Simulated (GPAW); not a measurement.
# SnTe (Fm-3m) in GPAW: further runs

One crystal, SnTe, is run at these levels: PBEsol+D3(BJ), BEEF-vdW, M06-L, LDA; tasks: equation of state, band structure.

All numbers are computed with GPAW 26.7.0; they aren't measurements. Logs are shortened: lines on timing, memory, paths and dates and some standing lists are left out, and cuts for length are marked. The log counts tension as positive stress, the text compression.

**What was measured.**

A printed reference work, textbook reports, for a bulk crystal of SnTe at 300 K: band gap 0.18 eV (direct).

The runs below are set against these values where they give the same quantity.

### 1 Starting point

It takes space group Fm-3m (No. 225, cubic). Conventional cell: a = 6.302 Å, b = 6.302 Å, c = 6.302 Å, α = 90.00°, β = 90.00°, γ = 90.00°. Te (site symmetry m-3m) has 6 Sn at 3.15 Å as nearest neighbours. Sn (site symmetry m-3m) is surrounded by 6 Te at 3.15 Å.

### 2 Equation of state, PBEsol+D3(BJ)

File run.py:

```python
from ase.calculators.mixing import SumCalculator
from ase.eos import EquationOfState
from ase.io import Trajectory, read
from ase.units import GPa
from dftd3.ase import DFTD3
from gpaw import GPAW, PW, setup_paths

setup_paths.insert(0, '.')

atoms = read('POSCAR')

traj = Trajectory('eos.traj', 'w')
volumes, energies = [], []
for x in [0.94, 0.96, 0.98, 1.0, 1.02, 1.04, 1.06]:
    a = atoms.copy()
    a.set_cell(atoms.cell * x**(1 / 3), scale_atoms=True)
    calc = GPAW(mode=PW(600),
                xc='PBEsol',
                kpts={'size': (6, 6, 6), 'gamma': True},
                occupations={'name': 'fermi-dirac', 'width': 0.05},
                nbands=19,
                convergence={'density': 1e-05, 'energy': 1e-05},
                maxiter=150,
                txt=f'eos-{x:.2f}.txt')
    a.calc = SumCalculator([calc, DFTD3(method='pbesol', damping='d3bj')])
    energies.append(a.get_potential_energy())
    volumes.append(a.get_volume())
    p = -a.get_stress()[:3].mean() / GPa
    calc.write(f'eos-{x:.2f}.gpw')
    traj.write(a)
    print(f'{x:.2f} {volumes[-1]:10.4f} A^3 {energies[-1]:14.6f} eV {p:9.3f} GPa', flush=True)

v0, e0, B = EquationOfState(volumes, energies, eos='birchmurnaghan').fit()
print(f'V0 = {v0:.4f} A^3, E0 = {e0:.6f} eV, B0 = {B / GPa:.2f} GPa')
```

File POSCAR:

```
SnTe
1.0
    0.0000000000      3.1508500000      3.1508500000
    3.1508500000      0.0000000000      3.1508500000
    3.1508500000      3.1508500000      0.0000000000
Te Sn
1 1
Direct
    0.5000000000      0.5000000000      0.5000000000
    0.0000000000      0.0000000000      0.0000000000
```

Potentials or basis: PAW data sets generated in the run's folder for this functional, pw.

Command:

```bash
$ gpaw-setup -f PBEsol Sn Te
$ OMP_NUM_THREADS=1 python run.py
```

The log of the run:

```text
__  _  _
 | _ |_)|_||  |
 |__||  | ||/\| - 26.7.0

Input parameters:
  mode=PW(ecut=600.0),
  convergence={'density': 1e-05, 'energy': 1e-05},
  kpts=MonkhorstPack(size=(6, 6, 6), gamma=True),
  maxiter=150,
  nbands=19,
  occupations=Occupations(name='fermi-dirac', width=0.05),
  xc=XC(name='PBEsol')

Diagonalizing LCAO Hamiltonian
Converting LCAO to pw mode

                Te

       Sn

Atoms  # Å, Bohr magnetons
|   | symbol |        x |        y |        z |    initial magnetic moments |
|---|--------|----------|----------|----------|-----------------------------|
| 0 |     Te | 3.108266 | 3.108266 | 3.108266 | ( 0.0000,  0.0000,  0.0000) |
| 1 |     Sn | 0.000000 | 0.000000 | 0.000000 | ( 0.0000,  0.0000,  0.0000) |

Unit cell  # Å
| periodic |        x |        y |        z |  lengths |    angles |
|----------|----------|----------|----------|----------|-----------|
|      yes | 0.000000 | 3.108266 | 3.108266 | 4.395752 | 60.000000 |
|      yes | 3.108266 | 0.000000 | 3.108266 | 4.395752 | 60.000000 |
|      yes | 3.108266 | 3.108266 | 0.000000 | 4.395752 | 60.000000 |

Number of symmetries: 48
[... 51 lines left out ...]

BZ-sampling:
  Number of BZ points: 216
  Number of IBZ points: 16

  Monkhorst-Pack size: [6, 6, 6]
  Monkhorst-Pack shift: [0.08333333333333333, 0.08333333333333333, 0.08333333333333333]

K-points  # in reciprocal-cell coordinates
|     |                                coordinates |     weight |
|-----|--------------------------------------------|------------|
|   0 | (  0.00000000,   0.00000000,   0.00000000) | 0.00462963 |
|   1 | (  0.16666667,   0.16666667,   0.00000000) | 0.02777778 |
|   2 | (  0.16666667,   0.16666667,   0.16666667) | 0.03703704 |
|   3 | (  0.33333333,   0.16666667,   0.16666667) | 0.05555556 |
|   4 | (  0.33333333,   0.33333333,  -0.33333333) | 0.05555556 |
|   5 | (  0.33333333,   0.33333333,   0.00000000) | 0.02777778 |
|   6 | (  0.33333333,   0.33333333,   0.16666667) | 0.11111111 |
|   7 | (  0.33333333,   0.33333333,   0.33333333) | 0.03703704 |
|   8 | (  0.50000000,   0.33333333,  -0.33333333) | 0.11111111 |
|   9 | (  0.50000000,   0.33333333,  -0.16666667) | 0.05555556 |
| ... |                                            |            |
|  15 | (  0.50000000,   0.50000000,   0.50000000) | 0.01851852 |

Plane wave coefficients: 2044
Cutoff: 600.0 eV

Spin-components: 1 (collinear spins)
Bands:           19
Projectors:      11
Spin-degeneracy: 2
Datatype:        complex128

Parallelization:
  kpt:    1
  domain: 1
  band:   1

Density:
  Valence electrons: 20.0
  Components: 1
  Grid points: [25 25 25]
  Charge: 0.0  # |e|

Potential:
  Grid points: [25 25 25]

species:
  Te:
    name:    Tellurium
    Z:       52.0
    valence: 6
    core:    46
    charge:  0.0  # [|e|]
    compensation charges:
      type: gauss
      rc: 0.36  # [Å]
      lmax: 2
    cutoffs:
      filter: 2.09  # [Å]
      core: 3.17  # [Å]
    projectors
    | kind |    occ | energy [eV] | rcut [Å] |
    |------|--------|-------------|----------|
    |   5s |  2.000 |     -15.132 |    1.180 |
    |   5p |  4.000 |      -5.970 |    1.196 |
    |    s |        |      12.080 |    1.180 |
    |    p |        |      21.241 |    1.196 |
    |    d |        |       0.000 |    1.238 |

    Using partial waves for Te as LCAO basis

  Sn:
    name:    Tin
    Z:       50.0
    valence: 14
    core:    36
    charge:  0.0  # [|e|]
    compensation charges:
      type: gauss
      rc: 0.38  # [Å]
      lmax: 2
    cutoffs:
      filter: 2.23  # [Å]
      core: 2.35  # [Å]
    projectors
    | kind |    occ | energy [eV] | rcut [Å] |
    |------|--------|-------------|----------|
    |   5s |  2.000 |     -10.584 |    1.201 |
    |   5p |  2.000 |      -3.711 |    1.270 |
    |   4d | 10.000 |     -25.798 |    1.185 |
    |    s |        |      16.628 |    1.201 |
    |    p |        |      23.501 |    1.270 |
    |    d |        |       1.413 |    1.185 |

    Using partial waves for Sn as LCAO basis

Reference energy: -352647.811924  # eV

eigensolver:
  PPCG
  Converge bands: occupied
  niter=2

density mixing:
  MSR1-Mixer
  Pratt-step length: 0.05
  Maximum mixing coefficient: 0.75
  Old densities: 10
  SVD Regularization: 0.005
  Good broyden scale: 1.0
  Trust region scale: 1.0
  Backstep threshold: 4.0
  History deletion threshold: 6.0
  Fourier metric: weight=20.0, sigma=0.015

occupation numbers:
  Fermi-Dirac:
    width: 0.0500  # eV

poisson solver:
  ecut: 4800.0  # eV

xc functional:
  name: PBEsol with 2 nearest neighbor stencil

convergence criteria:
- Maximum integral of absolute [dens]ity change: 1e-05 electrons / valence electron
- Maximum [total energy] change in last 3 cyles: 1e-05 eV / valence electron
- Maximum integral of absolute [eigenst]ate change: 4e-08 eV^2 / valence electron
maximum number of iterations: 150

SCF iterations
|iter     | |      energy | eigst |  dens |
|---------|-|-------------|-------|-------|
|iter:   1| |   -8.630044 | -0.08 |       |
|iter:   2| |   -8.626763 | -2.31 | -1.54 |
|iter:   3| |   -8.599599 | -2.86 | -1.57 |
|iter:   4| |   -8.599241 | -3.89 | -2.15 |
|iter:   5| |   -8.599297 | -4.97 | -2.70 |
|iter:   6| |   -8.599303c| -6.49 | -3.33 |
|iter:   7| |   -8.599303c| -7.72c| -4.25 |
|iter:   8| |   -8.599303c| -8.13c| -4.97 |
|iter:   9| |   -8.599303c| -8.60c| -5.94c|

Converged in 9 steps
Energy contributions relative to reference atoms: (reference = -352647.811924)

Energy contributions:
  Kinetic:          14.910959
  Coulomb:         -14.666400
  Zero:              0.116081
  External:          0.000000
  Xc:               -8.959396
  Entropy:          -0.001096
  Spinorbit:         0.000000
  ----------------------------
  Free energy:      -8.599851
  Extrapolated:     -8.599303

dipole moment: (-21.129670, -21.129670, -21.129670)  # |e|*Ang

Fermi level: 6.851
Eigenvalues  # (at kpt = [0.000, 0.000, 0.000])
| band index |      eig [eV] | occ [0-2] |
|------------|---------------|-----------|
|          0 |       -15.024 |     2.000 |
|        ... |               |           |
|          2 |       -15.013 |     2.000 |
|          3 |       -15.013 |     2.000 |
|          4 |       -15.013 |     2.000 |
|          5 |        -6.314 |     2.000 |
|          6 |         2.271 |     2.000 |
|          7 |         4.551 |     2.000 |
[... 9 lines left out ...]
|         17 |        13.759 |     0.000 |
|         18 |        13.759 |     0.000 |

Gap: 0.277 eV
Transition (v -> c):
  (s=0, k=15, n=9, [0.50, 0.50, 0.50]) -> (s=0, k=15, n=10, [0.50, 0.50, 0.50])
No difference between direct/indirect transitions

Stress tensor  # eV/Ang^3
|         x |         y |         z |
|-----------|-----------|-----------|
| -0.009058 |  0.000000 |  0.000000 |
|  0.000000 | -0.009058 |  0.000000 |
|  0.000000 |  0.000000 | -0.009058 |

# Writing to eos-0.96.gpw (mode='')
```

Wall time 1.7 min (1 thread of Arm Neoverse V1, shared host); peak memory 0.3 GiB.

What came out:

```
Equilibrium volume                      : 29.63 Å³/atom
Bulk modulus                            : 55 GPa
Pressure derivative of the bulk modulus : 5.5
```

Energy against volume, from the lowest point:
| volume (Å³/atom) | energy (meV/atom) |
| --- | --- |
| 29.404 | 0.00 |
| 30.030 | 0.59 |
| 30.656 | 5.34 |
| 31.281 | 13.68 |
| 31.907 | 25.24 |
| 32.532 | 39.56 |
| 33.158 | 56.19 |

The run has no spin-orbit coupling, so splittings on Te are missing.

### 3 Equation of state, BEEF-vdW

File run.py:

```python
from ase.eos import EquationOfState
from ase.io import Trajectory, read
from ase.units import GPa
from gpaw import GPAW, PW

atoms = read('SnTe.cif')

traj = Trajectory('eos.traj', 'w')
volumes, energies = [], []
for x in [0.94, 0.96, 0.98, 1.0, 1.02, 1.04, 1.06]:
    a = atoms.copy()
    a.set_cell(atoms.cell * x**(1 / 3), scale_atoms=True)
    calc = GPAW(mode=PW(600),
                xc={'name': 'BEEF-vdW', 'backend': 'libvdwxc'},
                kpts={'size': (6, 6, 6), 'gamma': True},
                occupations={'name': 'fermi-dirac', 'width': 0.05},
                nbands=19,
                convergence={'density': 1e-05, 'energy': 1e-05},
                maxiter=150,
                txt=f'eos-{x:.2f}.txt')
    a.calc = calc
    energies.append(a.get_potential_energy(force_consistent=True))
    volumes.append(a.get_volume())
    calc.write(f'eos-{x:.2f}.gpw')
    traj.write(a)
    print(f'{x:.2f} {volumes[-1]:10.4f} A^3 {energies[-1]:14.6f} eV', flush=True)

v0, e0, B = EquationOfState(volumes, energies, eos='birchmurnaghan').fit()
print(f'V0 = {v0:.4f} A^3, E0 = {e0:.6f} eV, B0 = {B / GPa:.2f} GPa')
```

File SnTe.cif:

```cif
data_SnTe
_cell_length_a 4.45597480
_cell_length_b 4.45597480
_cell_length_c 4.45597480
_cell_angle_alpha 60.00000000
_cell_angle_beta 60.00000000
_cell_angle_gamma 60.00000000
_space_group_name_H-M_alt 'P1'
_space_group_name_Hall 'P 1'
_space_group_IT_number 1
loop_
_space_group_symop_operation_xyz
'x,y,z'
loop_
_atom_site_label
_atom_site_type_symbol
_atom_site_symmetry_multiplicity
_atom_site_Wyckoff_symbol
_atom_site_fract_x
_atom_site_fract_y
_atom_site_fract_z
_atom_site_occupancy
Te1 Te 1 a 0.5000000000 0.5000000000 0.5000000000 1
Sn1 Sn 1 a 0.0000000000 0.0000000000 0.0000000000 1
```

Potentials or basis: GPAW PAW data sets (gpaw-data 1.2.1), pw.

Command:

```bash
$ OMP_NUM_THREADS=1 python run.py
```

It took 1.8 min on 1 thread of Arm Neoverse V1, shared host; peak memory 0.41 GiB.

Results (log left out):

* Equilibrium volume: 34.05 Å³/atom (rough: see the caveat)
* Bulk modulus: 38 GPa (rough)

Energy against volume, from the lowest point:
| volume (Å³/atom) | energy (meV/atom) |
| --- | --- |
| 29.404 | 92.27 |
| 30.030 | 66.17 |
| 30.656 | 44.81 |
| 31.281 | 27.88 |
| 31.907 | 15.01 |
| 32.532 | 5.82 |
| 33.158 | 0.00 |

Caveat: the minimum lies near or beyond the end of the volumes run; the PAW data sets were made with another functional, which shifts forces and pressure a little.

### 4 Band structure, M06-L, spin-orbit coupling, no magnetisation

File run.py:

```python
import numpy as np
from ase.dft.bandgap import bandgap
from ase.io import write
from ase.spacegroup import crystal
from ase.units import GPa
from gpaw import GPAW, PW
from gpaw.spinorbit import soc_eigenstates

# Te 4b
# Sn 4a
atoms = crystal(['Te', 'Sn'],
                basis=[[0.5, 0.0, 0.0],
                       [0.0, 0.0, 0.0]],
                spacegroup=225, setting=1,  # Fm-3m
                cellpar=[6.3017, 6.3017, 6.3017, 90.0, 90.0, 90.0],
                primitive_cell=True)

calc = GPAW(mode=PW(600),
            xc='M06-L',
            kpts={'size': (6, 6, 6), 'gamma': True},
            occupations={'name': 'fermi-dirac', 'width': 0.05},
            nbands=19,
            convergence={'density': 1e-05, 'energy': 1e-05},
            maxiter=150,
            txt='gpaw.txt')
atoms.calc = calc
energy = atoms.get_potential_energy()
forces = atoms.get_forces()
stress = atoms.get_stress()
calc.write('gs.gpw')
write('result.traj', atoms)
print(f'Energy: {energy:.6f} eV')
print('Forces (eV/A):')
print(forces.round(4))
print('Stress (GPa):', (stress / GPa).round(3))
print('Fermi level:', round(calc.get_fermi_level(), 4), 'eV')
print(f'Gap: {bandgap(calc)[0]:.4f} eV, direct: {bandgap(calc, direct=True)[0]:.4f} eV')

path = atoms.cell.bandpath('GXWKGLUWLK,UX', npoints=60, eps=1e-4)
bs_calc = calc.fixed_density(kpts=path, symmetry='off', nbands=32,
                             convergence={'bands': 'CBM+6.0', 'eigenstates': 1e-6}, txt='bands.txt')
bs = bs_calc.band_structure()
bs.write('bs.json')
print(f'Gap on the path: {bandgap(bs_calc)[0]:.4f} eV')

soc = soc_eigenstates(bs_calc, theta=0, phi=0, ignore_xc_potential=True)
np.savetxt('soc_bands.dat', soc.eigenvalues(), fmt='%.4f')
mesh = soc_eigenstates('gs.gpw', theta=0, phi=0, ignore_xc_potential=True)
np.savetxt('soc_mesh.dat', mesh.eigenvalues(), fmt='%.4f')
print('Fermi level with spin-orbit coupling:', round(mesh.fermi_level, 4), 'eV')
```

Command:

```bash
$ OMP_NUM_THREADS=1 python run.py
```

Wall time 4.7 min (1 thread of Arm Neoverse V1, shared host); peak memory 0.44 GiB.

It converged, with:

```
Free energy             : -27.9451 eV
Pressure                : 4.6 GPa
Band gap on the k mesh  : 0.24 eV, direct
Band gap along the path : 0.24 eV, direct
```

Levels at the corners of the path, in eV from the valence-band top:
```csv
point,band 17,band 18,band 19,band 20,band 21,band 22,band 23,band 24
Γ,-1.75,-1.75,-1.75,-1.75,2.96,2.96,3.87,3.87
X,-3.91,-3.91,-3.42,-3.42,1.95,1.95,4.79,4.79
W,-4.72,-4.72,-0.70,-0.70,1.13,1.13,4.40,4.40
K,-3.24,-3.24,-2.55,-2.55,2.98,2.98,3.41,3.41
Γ,-1.75,-1.75,-1.75,-1.75,2.96,2.96,3.87,3.87
L,-1.44,-1.44,0.00,0.00,0.24,0.24,0.53,0.53
U,-3.24,-3.24,-2.55,-2.55,2.98,2.98,3.41,3.41
W,-4.72,-4.72,-0.70,-0.70,1.13,1.13,4.40,4.40
L,-1.44,-1.44,0.00,0.00,0.24,0.24,0.53,0.53
K,-3.24,-3.24,-2.55,-2.55,2.98,2.98,3.41,3.41
U,-3.24,-3.24,-2.55,-2.55,2.98,2.98,3.41,3.41
X,-3.91,-3.91,-3.42,-3.42,1.95,1.95,4.79,4.79
```

Caveat: spin-orbit coupling was added after a scalar SCF, so levels and gaps hold it while energy, forces, pressure and moments don't; this program's spin-orbit splittings come out too wide for heavy elements; the PAW data sets were made with another functional, which shifts forces and pressure a little.

### 5 Equation of state, LDA

File run.py:

```python
from ase.eos import EquationOfState
from ase.io import Trajectory, read
from ase.units import GPa
from gpaw import GPAW, PW

atoms = read('POSCAR')

traj = Trajectory('eos.traj', 'w')
volumes, energies = [], []
for x in [0.94, 0.96, 0.98, 1.0, 1.02, 1.04, 1.06]:
    a = atoms.copy()
    a.set_cell(atoms.cell * x**(1 / 3), scale_atoms=True)
    calc = GPAW(mode=PW(600),
                xc='LDA',
                kpts={'size': (6, 6, 6), 'gamma': True},
                occupations={'name': 'fermi-dirac', 'width': 0.05},
                nbands=19,
                convergence={'density': 1e-05, 'energy': 1e-05},
                maxiter=150,
                txt=f'eos-{x:.2f}.txt')
    a.calc = calc
    energies.append(a.get_potential_energy(force_consistent=True))
    volumes.append(a.get_volume())
    p = -a.get_stress()[:3].mean() / GPa
    calc.write(f'eos-{x:.2f}.gpw')
    traj.write(a)
    print(f'{x:.2f} {volumes[-1]:10.4f} A^3 {energies[-1]:14.6f} eV {p:9.3f} GPa', flush=True)

v0, e0, B = EquationOfState(volumes, energies, eos='birchmurnaghan').fit()
print(f'V0 = {v0:.4f} A^3, E0 = {e0:.6f} eV, B0 = {B / GPa:.2f} GPa')
```

POSCAR is that of step 2.

Potentials or basis: the program's PAW data sets (release 1.2.1) made for this functional, pw.

Command:

```bash
$ OMP_NUM_THREADS=1 python run.py
```

Run time: 83 s. Hardware: 1 thread of Arm Neoverse V1, shared host; peak memory 0.25 GiB.

It converged, with:

* Equilibrium volume: 30.13 Å³/atom
* Bulk modulus: 52 GPa
* Pressure derivative of the bulk modulus: 4.9

Energy against volume, from the lowest point:
```
volume (Å³/atom)  energy (meV/atom)
          29.404               2.91
          30.030               0.00
          30.656               1.37
          31.281               6.52
          31.907              15.02
          32.532              26.48
          33.158              40.56
```

The run has no spin-orbit coupling, so splittings on Te are missing. Zero-point motion and thermal expansion aren't in these numbers.

### 6 The runs side by side

```csv
task,level,potentials or basis,spin,band path,band points,spin axis theta (degrees),spin axis phi (degrees),V0 of scaled cells (Å³/atom),B0 (GPa)
equation of state,PBEsol+D3(BJ),"PAW data sets generated in the run's folder for this functional, pw",off,-,-,-,-,29.63,55
equation of state,BEEF-vdW,"GPAW PAW data sets (gpaw-data 1.2.1), pw",off,-,-,-,-,-,-
band structure,M06-L,"GPAW PAW data sets (gpaw-data 1.2.1), pw","SOC, no magnetisation","GXWKGLUWLK,UX",60,0,0,-,-
equation of state,LDA,"the program's PAW data sets (release 1.2.1) made for this functional, pw",off,-,-,-,-,30.13,52
```

Alike in all rows: cell as given; k mesh 6 × 6 × 6; cutoff (eV) 600; smearing fermi-dirac 0.05 eV.

Caveats: the PAW data sets were made with another functional, which shifts forces and pressure a little (some runs); the minimum lies near or beyond the end of the volumes run (some runs); spin-orbit coupling was added after a scalar SCF, so levels and gaps hold it while energy, forces, pressure and moments don't (some runs); this program's spin-orbit splittings come out too wide for heavy elements (some runs).

Total energies depend on the potentials used, so only differences within one code and one set of settings carry meaning.

### 7 Comparison with measurements

Step 4. A measured gap of SnTe is 0.18 eV (direct; 300 K; a printed reference work, textbook); the calculated 0.24 eV misses it by +0.06 eV. The value is that of M06-L, without temperature or zero-point motion.
